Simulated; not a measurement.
TaSeS:

```
CELL_PARAMETERS angstrom
3.43333 0.00000 0.00000
-1.71666 2.97335 0.00000
0.00000 0.00000 6.39995
ATOMIC_POSITIONS crystal
Ta 0.00000 0.00000 0.01060
Se 0.66667 0.33333 0.74391
S 0.33333 0.66667 0.24549
```

The cell comes from a database or a generator and needn't be the stable form of this composition.

```yaml
Program: an electronic-structure code
Task: relaxation of cell and atoms
Functional: LDA
Potentials_or_basis: built-in PAW
Cutoff: "420 eV (not typed: the program's choice for these potentials)"
k_mesh: 9 × 9 × 4
Occupations: fermi-dirac, width 0.05 eV
Spin: no spin polarisation
Hubbard_terms: Ta d U = 4 eV
```

At the start: volume 21.78 Å³/atom.

Q: Where does the relaxation end?

A: It ends after 6 steps and the volume is 19.60 Å³/atom (-10.0 %); space group P3m1 (No. 156, to 0.05 Å).

Step by step:
| step | energy change (eV) | largest force (eV/Å) | volume (Å³) |
| --- | --- | --- | --- |
| 1 | 0.0000 | 0.5640 | 65.33 |
| 2 | -0.0266 | 0.9311 | 58.61 |
| 3 | -0.0750 | 0.0044 | 59.25 |
| 4 | -0.0768 | 0.0331 | 58.61 |
| 5 | -0.0770 | 0.0021 | 58.81 |
| 6 | -0.0761 | 0.0025 | 58.81 |

Final structure:
```
Ta Se S
1.0
     3.37925    0.00000    0.00000
    -1.68962    2.92651    0.00000
     0.00000    0.00000    5.94719
Ta Se S
1 1 1
Direct
  0.00000 0.00000 0.01060
  0.66667 0.33333 0.72789
  0.33333 0.66667 0.26151
```

Caveat: the plane-wave basis is chosen anew once the cell has moved, so the energies of steps on either side of that aren't comparable; U without spin polarisation on a metal has little footing; the PAW data sets come from PBE, with cores solved anew for the run's functional, which leaves a small shift of forces and pressure.

Time and hardware: the LDA+U cell relaxation behind this (3 atoms in its input) took 27 s of wall time on 2 threads of Arm Neoverse V2, with a peak memory of 0.44 GiB. Launch command: `dft run input.yaml --threads 2 --pin off --max-ram 5632MiB --backend cpu --events-out ev --progress --plain --runs-dir out`. The host was shared, so the time is rough. The program was a development build.
